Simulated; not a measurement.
**Al: stiffness from a series of strains**

```yaml
crystal:
  lattice:
    - [0.00000, 2.02398, 2.02398]
    - [2.02398, 0.00000, 2.02398]
    - [2.02398, 2.02398, 0.00000]
  atoms:
    - { symbol: Al, position: [0.00000, 0.00000, 0.00000] }
```

The cell is COD entry 4313206, as deposited and not checked against the literature; nothing was relaxed.

These are results of an electronic-structure code, DFT, PBE, all-electron LAPW, scalar-relativistic, not measurements.

Sampling and basis: a Γ-centred 14×14×14 k mesh, Fermi–Dirac smearing of 0.05 eV, basis error target 1 meV/atom, no spin polarisation.

The strain is applied along the Cartesian axes of the cell as listed (the other components stay zero). Fractional coordinates are held (clamped ions).

σ is the change of stress from the unstrained cell, whose pressure is -0.61 GPa (positive in compression); in σ tension is positive, so slopes are stress–strain coefficients at that pressure. In a metal the k mesh adds noise.

Only quantities that a quadratic follows smoothly over the whole series are listed; rougher ones are left out.

```csv
εxx = εyy,σzz (GPa),σxx (GPa)
-0.0300,-4.13,-6.06
-0.0200,-2.58,-3.79
-0.0100,-1.22,-1.77
0.0000,0.00,0.00
0.0200,2.20,2.77
0.0300,3.44,3.75
```

Problem. Fit the series and read off the stiffness at zero strain.

Solution. Least-squares fits y = p0 + p1 x + p2 x² to the rows give σzz (GPa): p1 = 124, p2 = -410; σxx (GPa): p1 = 164, p2 = -1300. So 2 C12 = 124 GPa and C11 + C12 = 164 GPa.

Problem. One run, at εxx = εyy = 0.0100, is withheld. Predict its row.

Solution. The fits give 1.21, 1.51; the run gave 1.19, 1.50.

Timing: 7 timed runs behind this took 3.3 to 7.6 s of wall time each (median 5.1 s), on one thread of Intel Xeon Platinum 8375C (Ice Lake) or Intel Xeon Platinum 8488C (Sapphire Rapids). Launch command: `dft run input.yaml --threads 1 --pin off --max-ram 3072MiB --backend cpu --events-out ev --progress --plain --runs-dir out`. The hosts were shared, so the times are rough. The program was a development build.
